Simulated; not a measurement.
**TaRu: competing structures**

These are results of DFT r2SCAN, scalar-relativistic, plane waves, PAW, not measurements. Settings: cutoff 500 eV, Γ-centred meshes no coarser than 0.19 Å⁻¹ for metals and 0.3 Å⁻¹ for insulators (2π included), Gaussian smearing.

Temperature and zero-point effects are left out. The comparison covers the computed candidates alone. For metals, differences of a few meV/atom aren't resolved. Spin–orbit coupling is left out. No run is spin-polarised.

```csv
#,started from,space group,atoms,V (Å³/atom),ΔE (meV/atom),gap on mesh (eV)
1,database cell,P4/mmm (No. 123),2,15.7,0,0.00
2,database cell,Pm-3m (No. 221),2,15.7,39,0.00
3,tungsten carbide type,P-6m2 (No. 187),2,18.1,457,0.00
4,rock salt type,Fm-3m (No. 225),2,17.3,688,0.00
5,zinc blende type,F-43m (No. 216),2,23.0,1561,0.00
```

The lowest structure: Space group P4/mmm (No. 123), tetragonal, a = 3.043 Å, c = 3.394 Å. Ta has 8 Ru at 2.74 Å, 4 Ta at 3.04 Å and 2 Ta at 3.39 Å; Ru has 8 Ta at 2.74 Å, 4 Ru at 3.04 Å and 2 Ru at 3.39 Å. Its energy against the elements is -0.35 eV/atom. Formation energies are uncorrected and refer to the lowest elemental structures computed at the same level.

```xyz
2
Lattice="3.0434 0.0000 0.0000 0.0000 3.0434 0.0000 0.0000 0.0000 3.3936" Properties=species:S:1:pos:R:3 pbc="T T T"
Ta    1.5217    1.5217    1.6968
Ru    0.0000    0.0000    0.0000
```

The second: Space group Pm-3m (No. 221), cubic, a = 3.154 Å. Ta is coordinated by 8 Ru at 2.73 Å and 6 Ta at 3.15 Å; around Ru lie 8 Ta at 2.73 Å and 6 Ru at 3.15 Å.

Timing: 13 of the runs behind this took 8.1 s to 9 min of wall time each (median 62 s), on 1 to 4 threads of various Arm Neoverse and Intel Xeon processors (where recorded). Launch command of the longest: `dft run input.yaml --threads 1 --pin off --max-ram 2560MiB --backend cpu --events-out ev --progress --plain --runs-dir out`. Some hosts were shared, so the times are rough. The program was a development build.
